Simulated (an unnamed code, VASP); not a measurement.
## Cross-check of CaO (Lime) between VASP and the unnamed code

One calculation is typed for both programs; each brings its own data sets and cutoff. How far apart do they land? The cell is a member of a volume series, scaled by 0.94 from a relaxed one, so a pressure remains.

Method: plane waves, with VASP 6.6.1 beside it; single point at PBE with D3(BJ) and dielectric response at PBE with D3(BJ), in the unnamed code.

## (1) The structure

It takes space group Fm-3m (No. 225, cubic). The conventional cell has a = 4.694 Å, b = 4.694 Å, c = 4.694 Å, α = 90.00°, β = 90.00°, γ = 90.00°. Nearest to Ca lie 6 O at 2.35 Å. Nearest to O lie 6 Ca at 2.35 Å. Farther neighbours and most contacts between anions are not listed.

## (2) VASP: single point, PBE with D3(BJ)

A single point gives forces, pressure and levels at one fixed geometry, so differences don't come from the geometry; what else differs is listed under the comparison.

Lines of VASP's logs that name or quote its potential files are left out.

File INCAR:

```
SYSTEM = CaO
PREC = Accurate
ENCUT = 520
EDIFF = 1E-06
NELM = 100
ISMEAR = 0
SIGMA = 0.05
LREAL = .FALSE.
ALGO = Normal
GGA = PE
IVDW = 12
NBANDS = 14
LORBIT = 11
LWAVE = .FALSE.
LCHARG = .FALSE.
KPAR = 2
ISIF = 2
```

File POSCAR:

```
CaO
1.0
    0.0000000000      2.3472073262      2.3472073262
    2.3472073262      0.0000000000      2.3472073262
    2.3472073262      2.3472073262      0.0000000000
Ca O
1 1
Direct
    0.0000000000      0.0000000000      0.0000000000
    0.5000000000      0.5000000000      0.5000000000
```

File KPOINTS:

```
Automatic mesh
0
Gamma
8 8 8
0 0 0
```

PAW data sets: Ca_sv and O (PBE family, release 64).

Started as:

```sh
$ mpirun -np 2 vasp_std
```

Numbers of over 12 decimals in the logs are rounded to 6 here.

Output:

```text
[banner, memory and clock lines left out]
running    2 mpi-ranks, on    1 nodes
 distrk:  each k-point on    1 cores,    2 groups
 distr:  one band on    1 cores,    1 groups

 POSCAR found type information on POSCAR CaO
 POSCAR found :  2 types and       2 ions
 LDA part: xc-table for (Slater+PW92), standard interpolation
 POSCAR, INCAR and KPOINTS ok, starting setup
 FFT: planning ... GRIDC
 FFT: planning ... GRID_SOFT
 FFT: planning ... GRID
 WAVECAR not read
 entering main loop
       N       E                     dE             d eps       ncg     rms          rms(c)
DAV:   1     0.127879629368E+03    0.12788E+03   -0.85543E+03   812   0.119E+03
DAV:   2    -0.897894194913E+01   -0.13686E+03   -0.12821E+03   998   0.313E+02
DAV:   3    -0.142768142034E+02   -0.52979E+01   -0.52640E+01   896   0.643E+01
DAV:   4    -0.144472856196E+02   -0.17047E+00   -0.17032E+00  1220   0.999E+00
DAV:   5    -0.144489361856E+02   -0.16506E-02   -0.16505E-02   906   0.106E+00    0.860E+00
DAV:   6    -0.127692728370E+02    0.16797E+01   -0.55410E+00   870   0.238E+01    0.343E+00
DAV:   7    -0.127223079273E+02    0.46965E-01   -0.50192E-01   984   0.732E+00    0.175E+00
DAV:   8    -0.127198913494E+02    0.24166E-02   -0.70125E-02   982   0.288E+00    0.345E-01
DAV:   9    -0.127189275912E+02    0.96376E-03   -0.80282E-03   976   0.727E-01    0.119E-01
DAV:  10    -0.127195756834E+02   -0.64809E-03   -0.94886E-04   844   0.342E-01    0.545E-02
DAV:  11    -0.127195364272E+02    0.39256E-04   -0.11850E-04  1046   0.126E-01    0.617E-03
DAV:  12    -0.127195368752E+02   -0.44796E-06   -0.12523E-05   858   0.334E-02    0.368E-03
DAV:  13    -0.127195366268E+02    0.24836E-06   -0.89327E-07   612   0.927E-03
   1 F= -.13305160E+02 E0= -.13305160E+02  d E =-.486758E-14
```

From OUTCAR (step 2):

```text
ion  position               nearest neighbor table
   1  0.000  0.000  0.000-   2 2.35   2 2.35   2 2.35   2 2.35   2 2.35   2 2.35
   2  0.500  0.500  0.500-   1 2.35   1 2.35   1 2.35   1 2.35   1 2.35   1 2.35

  LATTYP: Found a face centered cubic cell.
 ALAT       =     4.6944146524

 Subroutine GETGRP returns: Found 48 space group operations
 (whereof 48 operations were pure point group operations)

The static configuration has the point symmetry O_h .

 Found     29 irreducible k-points:

   k-points           NKPTS =     29   k-points in BZ     NKDIM =     29   number of bands    NBANDS=     14

   dimension x,y,z NGX =    28 NGY =   28 NGZ =   28
   dimension x,y,z NGXF=    56 NGYF=   56 NGZF=   56

   ENCUT  =  520.0 eV  38.22 Ry    6.18 a.u.   6.17  6.17  6.17*2*pi/ulx,y,z

   NELECT =      16.0000    total number of electrons

 k-points in reciprocal lattice and weights: Automatic mesh
   0.00000000  0.00000000  0.00000000       0.002
   0.12500000  0.00000000  0.00000000       0.016
   0.25000000  0.00000000  0.00000000       0.016
   0.37500000  0.00000000  0.00000000       0.016
   0.50000000  0.00000000  0.00000000       0.008
   0.12500000  0.12500000  0.00000000       0.012
   0.25000000  0.12500000  0.00000000       0.047
   0.37500000  0.12500000  0.00000000       0.047
   0.50000000  0.12500000  0.00000000       0.047
[...]
-0.37500000  0.50000000  0.12500000       0.023
  -0.25000000  0.50000000  0.25000000       0.012

 average (electrostatic) potential at core
       1 -43.2071       2 -69.7750

 E-fermi :   3.0143

 k-point     1 :       0.0000    0.0000    0.0000
  band No.  band energies     occupation
    ...
      4     -15.2946      2.00000
      5     -12.9039      2.00000
      6       2.7681      2.00000
      7       2.7681      2.00000
      8       2.7681      2.00000
      9       8.0800      0.00000
     10       9.1592      0.00000
     11       9.1592      0.00000
     12       9.1592      0.00000
     13      10.7923      0.00000
    ...

 k-point     2 :       0.1250    0.0000    0.0000
  band No.  band energies     occupation
    ...
      4     -15.3041      2.00000
      5     -12.5927      2.00000
      6       2.2114      2.00000
      7       2.5285      2.00000
      8       2.5285      2.00000
      9       8.7696      0.00000
     10       9.1326      0.00000
     11       9.4480      0.00000
     12       9.4480      0.00000
     13      11.2065      0.00000
    ...

 k-point     3 :       0.2500    0.0000    0.0000
  band No.  band energies     occupation
    ...
      4     -15.3268      2.00000
      5     -12.0163      2.00000
      6       1.1489      2.00000
      7       2.0203      2.00000
      8       2.0203      2.00000
      9       9.2344      0.00000
     10      10.2075      0.00000
     11      10.2075      0.00000
     12      10.2644      0.00000
     13      12.1963      0.00000
    ...

 Edisp (eV)   -0.58562

  Total       1.28887     1.28887     1.28887    -0.00000     0.00000     0.00000
  in kB      79.84243    79.84243    79.84243    -0.00000     0.00000     0.00000
  external pressure =       79.84 kB  Pullay stress =        0.00 kB

  energy-cutoff  :      520.00
  volume of cell :       25.86
      direct lattice vectors                 reciprocal lattice vectors
     0.000000000  2.347207326  2.347207326    -0.213019103  0.213019103  0.213019103
     2.347207326  0.000000000  2.347207326     0.213019103 -0.213019103  0.213019103
     2.347207326  2.347207326  0.000000000     0.213019103  0.213019103 -0.213019103

 POSITION                                       TOTAL-FORCE (eV/Angst)
 -----------------------------------------------------------------------------------
      0.00000      0.00000      0.00000         0.000000      0.000000      0.000000
      2.34721      2.34721      2.34721        -0.000000     -0.000000     -0.000000
 -----------------------------------------------------------------------------------
    total drift:                                0.000000      0.000000      0.000000

  FREE ENERGIE OF THE ION-ELECTRON SYSTEM (eV)
  ---------------------------------------------------
  free  energy   TOTEN  =       -13.3051597352 eV

  energy  without entropy=      -13.3051597352  energy(sigma->0) =      -13.30515974

 total charge
# of ion       s       p       d       tot
------------------------------------------
    1        2.047   5.895   0.339   8.281
    2        1.552   3.483   0.000   5.035
--------------------------------------------------
tot          3.599   9.378   0.339  13.316

[... 3 further parts left out ...]
```

The run ends at a pressure of 7.98 GPa.

## (3) the unnamed code: single point, PBE with D3(BJ)

The unnamed code runs on its default PAW (the set named soft_2) files.

The same cell, functional, mesh and smearing now go to the unnamed code, which takes its cutoff from its data sets.

File input.yaml:

```yaml
crystal:
  lattice:
    - [0.0, 2.3472073262, 2.3472073262]
    - [2.3472073262, 0.0, 2.3472073262]
    - [2.3472073262, 2.3472073262, 0.0]
  atoms:
    - { symbol: Ca, position: [0.0, 0.0, 0.0] }
    - { symbol: O, position: [0.5, 0.5, 0.5] }
hamiltonian:
  xc: pbe
  pseudopotentials: { kind: paw }
  dispersion: d3bj
kpoints:
  mp_grid: { grid: [8, 8, 8] }
scf:
  occupations: { method: gaussian, width: 0.05 }
  n_extra_bands: 4
output:
  forces: true
  stress: true
  eigenvalues: true
```

Started as:

```sh
$ dft run input.yaml --threads 2 --pin off --max-ram 4608MiB --backend cpu --events-out ev --progress --plain --runs-dir out
```

Output:

```text
scf.n_extra_bands = 4 over 8 filled bands (N_el = 16.0): the run solves 12 bands
Engine: dft, aarch64-unknown-linux-gnu
Pseudopotentials: kind: paw
Pseudopotential: Ca, paw, valence charge 10, recommended cutoff 420 eV (normal), Ca.paw
Pseudopotential: O, paw, valence charge 6, recommended cutoff 420 eV (normal), O.paw
Functional definition: PBE
  parameter kappa = 0.804
  parameter beta = 0.066725
  exchange = pbe_x(kappa = kappa, mu = beta*pi^2/3)
  correlation = pbe_c(beta = beta)
Crystal: 2 atoms, lattice volume = 25.863 Å³
Basis set: ecut = 420 eV, 531 PW (Γ), exchange–correlation on 48×48×48 points (8 copies of the dense FFT grid, shifted against one another)
Bands: 12, of which v1, the nominal top of the filled ones, is band 8 counted from 1 (7 counted from 0)
Symmetry: 48 space group operations
Space group: Fm-3m (ITA 225), of the structure as read, at distance tolerance 3.0e-5 Å
k-points: 29 of 512
Non-local potential: Ca, projectors of the file, l = 0: 3, l = 1: 2, l = 2: 2
Non-local potential: O, projectors of the file, l = 0: 2, l = 1: 2, l = 2: 1
PAW form: soft (Blöchl's): semilocal exchange-correlation on the pseudo side does not see the compensation charge
PAW one-centre angular grid: Ca, 110 points (default); XC on 64 Gauss nodes
PAW one-centre angular grid: O, 110 points (default); XC on 64 Gauss nodes
Initial density: superposition of atomic densities (neutral atoms: chi_scale 0, normalization atom), corrected by the library's trained network
Initial wavefunctions: pseudopotential atomic-orbital guess
Functional: x = pbe(κ = 0.804, μ = 0.219515), c = pbe(β = 0.066725)
SCF iter   1: F=—  HF=-2388.235195 eV  |F-HF|=—  |Δ(HF+E_count)|=         —  Δρ=6.69e-4  dr2=3.39e-5  ethr=1.77e-3  ⟨swp⟩=7.4  Hψ=2436  notcnv=0
preconditioner: auto → none  [insulator: Δε(μ)=3.617 eV  Ē_g=18.396 eV  σ=0.050 eV  W_gap=1.00  n_scr=8 (ndim 8)  ℏωp=27.3 eV  f_vac=0.000  D(μ)=0.00/eV (n_scr^D=0)  ε∞_Penn≈3.2]
SCF iter   2: F=—  HF=-2388.235192 eV  |F-HF|=—  |Δ(HF+E_count)|=   3.14e-6  Δρ=9.07e-4  dr2=2.09e-4  ethr=2.12e-7  ⟨swp⟩=2.9  Hψ=872  notcnv=0
SCF iter   3: F=—  HF=-2388.235169 eV  |F-HF|=—  |Δ(HF+E_count)|=   2.29e-5  Δρ=3.06e-4  dr2=2.05e-5  ethr=2.12e-7  ⟨swp⟩=2.0  Hψ=464  notcnv=0
SCF iter   4: F=—  HF=-2388.235201 eV  |F-HF|=—  |Δ(HF+E_count)|=   3.25e-5  Δρ=6.70e-5  dr2=4.03e-7  ethr=1.28e-7  ⟨swp⟩=2.4  Hψ=490  notcnv=0
SCF iter   5: F=—  HF=-2388.235203 eV  |F-HF|=—  |Δ(HF+E_count)|=   1.80e-6  Δρ=9.06e-5  dr2=1.99e-6  ethr=2.52e-9  ⟨swp⟩=2.0  Hψ=551  notcnv=0
SCF iter   6: F=—  HF=-2388.235203 eV  |F-HF|=—  |Δ(HF+E_count)|=   4.15e-7  Δρ=2.54e-5  dr2=1.56e-7  ethr=2.52e-9  ⟨swp⟩=2.0  Hψ=462  notcnv=0
SCF iter   7: F=-2388.235203 eV  HF=-2388.235203 eV  |F-HF|=1.13e-8  |Δ(HF+E_count)|=   3.38e-8  Δρ=7.59e-6  dr2=1.38e-8  ethr=6.25e-10  ⟨swp⟩=4.0  Hψ=993  notcnv=0
SCF 1 converged in 7 iterations: F = -2388.235203 eV  dr2 = 1.38e-8
  greatest PAW one-centre occupation: 0.995 electrons in one spin orbital (limit 2), on the Ca atom at site 0 (counted from 0), in its partial waves of l = 0
SCF converged after 7 iterations
Free energy (F): -2388.235203 eV
Harris-Foulkes:  -2388.235203 eV  (|F-HF|=1.13e-8)
Internal energy: -2388.235203 eV  (E = F + TS)
E sigma→0 (E₀):  -2388.235203 eV
Fermi energy:    10.317287 eV
--- Per-component energies (eV) ---
  E_band       = -86.215271
  E_kinetic    = 458.895957
  E_local      = -854.504429  (includes V_loc(G=0)·N_el)
  E_nonlocal   = 111.807211
  E_hartree    = 283.689844
  E_xc         = -214.040366
  E_vxc        = -269.385862  (∫ρ·V_xc dr)
  E_paw        = -1016.616224  (= ΣΔE_a)
  E_vpaw       = -100.407924  (= ΣTr[D̂ρ^β])
  E_aug_tail   = 0.002436  (compensation charges beyond the density's cutoff)
  E_ewald      = -1156.883839
  E_disp       = -0.585793  (pairwise vdW)
  E_smearing   = -0.000000  (= −TS)
  E_closure    = 0.000000  (closes the sum)
  Σ components = -2388.235203   (vs F -2388.235203, Δ=0.00e0)
--- Forces (eV/Å), atoms counted from 1 ---
  atom   1  Ca    -0.00000000     0.00000000     0.00000000
  atom   2  O      0.00000000    -0.00000000     0.00000000
  max |Σ_I F_I| component: 1.01e-29 eV/Å
--- Stress (GPa, compression-positive) ---
        7.157946       0.000000      -0.000000
        0.000000       7.157946       0.000000
        0.000000       0.000000       7.157946
  P = ⅓ Tr σ = 7.1579 GPa (71.579 kbar)
--- Band table (eV; the first three rows and the last of 29) ---
  k-point 0: bands = [... 4 lower, -7.1464, 8.5047, 8.5047, 8.5047, 13.8395, 14.9119, 14.9119, 14.9119]
  k-point 1: bands = [... 4 lower, -6.8399, 7.9526, 8.2680, 8.2680, 14.5276, 14.8830, 15.1988, 15.1988]
  k-point 2: bands = [... 4 lower, -6.2696, 6.8966, 7.7654, 7.7654, 14.9811, 15.9542, 15.9542, 16.0201]
  k-point 28: bands = [... 4 lower, -6.3801, 7.1132, 7.4562, 7.4562, 15.0426, 15.0426, 17.3992, 18.5328]
```

It took 0.86 s on 2 threads of Arm Neoverse N1, shared host; peak memory 0.24 GiB; 1.3 s of CPU time.

The column dr2 measures how far the density is from self-consistency, as an energy; F and HF (Harris–Foulkes) agree once it is small.

The run ends at a pressure of 7.16 GPa.

## (4) Comparison

Known differences besides the PAW data sets themselves: the cutoff is 420 eV in the unnamed code and 520 eV in VASP; VASP leaves aspherical gradient terms in its spheres out (LASPH is not set), the unnamed code keeps them. Total energies have different zeros and are not compared.

Both answers:

```csv
quantity,unnamed code,VASP,difference
pressure (GPa),7.16,7.98,-0.83
gap on the k mesh (eV),3.625,3.601,+0.024
```

The unnamed code's pressure holds a Pulay correction of 0.45 GPa; VASP's holds none.

## (5) VASP: single point, PBE with D3(BJ)

With cell and atoms fixed, the geometry can't cause a difference; cores, projectors, grids and the points listed under the comparison can. The cell compared in this pair holds 26.41 Å³, against 25.86 Å³ for the pair before.

INCAR is that of step 2.

File POSCAR:

```
CaO
1.0
    0.0000000000      2.3637374999      2.3637374999
    2.3637374999      0.0000000000      2.3637374999
    2.3637374999      2.3637374999      0.0000000000
Ca O
1 1
Direct
    0.0000000000      0.0000000000      0.0000000000
    0.5000000000      0.5000000000      0.5000000000
```

KPOINTS is that of step 2.

Started as:

```sh
$ mpirun -np 2 vasp_std
```

Output:

```text
[... set-up lines as in an earlier step ...]
 entering main loop
       N       E                     dE             d eps       ncg     rms          rms(c)
DAV:   1     0.130530385689E+03    0.13053E+03   -0.86395E+03   812   0.119E+03
DAV:   2    -0.844406762512E+01   -0.13897E+03   -0.12939E+03   996   0.310E+02
DAV:   3    -0.142956751405E+02   -0.58516E+01   -0.58062E+01   910   0.660E+01
DAV:   4    -0.144753578409E+02   -0.17968E+00   -0.17931E+00  1202   0.100E+01
[...]
DAV:  11    -0.127550307209E+02    0.45668E-04   -0.12099E-04  1052   0.128E-01    0.628E-03
DAV:  12    -0.127550312365E+02   -0.51554E-06   -0.13053E-05   846   0.333E-02    0.417E-03
DAV:  13    -0.127550309368E+02    0.29971E-06   -0.10113E-06   636   0.980E-03
   1 F= -.13328026E+02 E0= -.13328026E+02  d E =-.198293E-10
```

Parts of OUTCAR (step 5):

```text
 Edisp (eV)   -0.57300

  Total       0.82940     0.82940     0.82940    -0.00000     0.00000     0.00000
  in kB      50.30888    50.30888    50.30888    -0.00000     0.00000     0.00000
  external pressure =       50.31 kB  Pullay stress =        0.00 kB

 POSITION                                       TOTAL-FORCE (eV/Angst)
 -----------------------------------------------------------------------------------
      0.00000      0.00000      0.00000        -0.000000     -0.000000      0.000000
      2.36374      2.36374      2.36374         0.000000      0.000000     -0.000000
 -----------------------------------------------------------------------------------
    total drift:                                0.000000      0.000000      0.000000

  FREE ENERGIE OF THE ION-ELECTRON SYSTEM (eV)
  ---------------------------------------------------
  free  energy   TOTEN  =       -13.3280263009 eV

  energy  without entropy=      -13.3280263008  energy(sigma->0) =      -13.32802630

[... 1 part as in an earlier step ...]

[... 2 further parts left out ...]
[key lines of the parts left out:]
E-fermi :   2.8394
```

The run ends at a pressure of 5.03 GPa.

## (6) the unnamed code: single point, PBE with D3(BJ)

The same cell, functional, mesh and smearing now go to the unnamed code, which takes its cutoff from its data sets.

The cell is a member of a volume series, scaled by 0.96 from a relaxed one, so a pressure remains.

input.yaml, the sections that differ from step 3:

```yaml
crystal:
  lattice:
    - [0.0, 2.3637374999, 2.3637374999]
    - [2.3637374999, 0.0, 2.3637374999]
    - [2.3637374999, 2.3637374999, 0.0]
  atoms:
    - { symbol: Ca, position: [0.0, 0.0, 0.0] }
    - { symbol: O, position: [0.5, 0.5, 0.5] }
# hamiltonian, kpoints, scf, output: as in step 3
```

Started as:

```sh
$ dft run input.yaml --threads 2 --pin off --max-ram 4608MiB --backend cpu --events-out ev --progress --plain --runs-dir out
```

Output:

```text
[...]
Crystal: 2 atoms, lattice volume = 26.414 Å³
Basis set: ecut = 420 eV, 531 PW (Γ), exchange–correlation on 48×48×48 points (8 copies of the dense FFT grid, shifted against one another)
Bands: 12, of which v1, the nominal top of the filled ones, is band 8 counted from 1 (7 counted from 0)
Symmetry: 48 space group operations
[...]
k-points: 29 of 512
[...]
--- Band table (eV; the first three rows and the last of 29) ---
  k-point 0: bands = [... 4 lower, -7.3540, 8.2567, 8.2567, 8.2567, 13.4066, 14.6153, 14.6153, 14.6153]
  k-point 1: bands = [... 4 lower, -7.0769, 7.7107, 8.0288, 8.0288, 14.0946, 14.5809, 14.8948, 14.8948]
  k-point 2: bands = [... 4 lower, -6.5459, 6.6735, 7.5438, 7.5438, 14.6714, 15.5745, 15.6300, 15.6300]
  k-point 28: bands = [... 4 lower, -6.6350, 6.9004, 7.2047, 7.2047, 14.7315, 14.7315, 16.9993, 18.1394]
[key lines of the parts left out:]
SCF converged after 7 iterations
Free energy (F): -2388.254830 eV
Fermi energy:    10.075205 eV
P = ⅓ Tr σ = 4.2797 GPa (42.797 kbar)
```

Wall time 0.86 s (2 threads); peak memory 0.24 GiB.

The run ends at a pressure of 4.28 GPa.

## (7) Comparison

Compared:

```csv
quantity,unnamed code,VASP,difference
pressure (GPa),4.28,5.03,-0.75
gap on the k mesh (eV),3.637,3.614,+0.023
```

The unnamed code's pressure holds a Pulay correction of 0.44 GPa; VASP's holds none.

[end of part 1 of 2]

[Lines on the potential files, build, host, timing and source positions are cut from VASP's logs without a mark.]

[Logs are printed without paths, hosts, clocks, repeated set-up lines and the standing remarks that a program may print on its own settings, such as how far it seeks lower states.]

[Hosts, paths, dates, database ids (printed as entryN), source tags and the programs' standing remarks are cut or masked in the printed files.]
